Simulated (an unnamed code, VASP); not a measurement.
Ni: VASP and the unnamed code over several settings

```
CELL_PARAMETERS angstrom
0.00000 1.73757 1.73757
1.73757 0.00000 1.73757
1.73757 1.73757 0.00000
ATOMIC_POSITIONS crystal
Ni 0.00000 0.00000 0.00000
```

Single points on this cell with VASP 6.6.1 and the unnamed code. Each row is one pair of runs. Alike in all rows: smearing: fermi-dirac, width 0.05 eV; VASP's potentials, cutoff: VASP PAW PBE potentials, release 64 (Ni), 520 eV; the unnamed code's potentials, cutoff: unnamed-code PAW, 420 eV.

```csv
level,spin,k mesh,"gap on the k mesh at the Fermi level (eV), VASP","gap on the k mesh at the Fermi level (eV), the unnamed code","pressure (GPa), VASP","pressure (GPa), the unnamed code"
PBE,off,13 × 13 × 13,none,none,6.9,7.0
PBE,"collinear, typed start",13 × 13 × 13,none,none,7.9,8.1
PBEsol,"collinear, typed start",11 × 11 × 11,none,none,-2.7,-2.7
```

Pressure (GPa): the two programs differ by at most 0.18.

A gap of «none» marks a metal or a gap that the smearing closes.

Caveats: the run has no spin polarisation (some rows); the PAW data sets were made with another functional, which shifts forces and pressure a little (VASP); the PAW data sets come from PBE, with cores solved anew for the run's functional, which leaves a small shift of forces and pressure (unnamed code).

The hosts were shared, and the unnamed code was a development build.
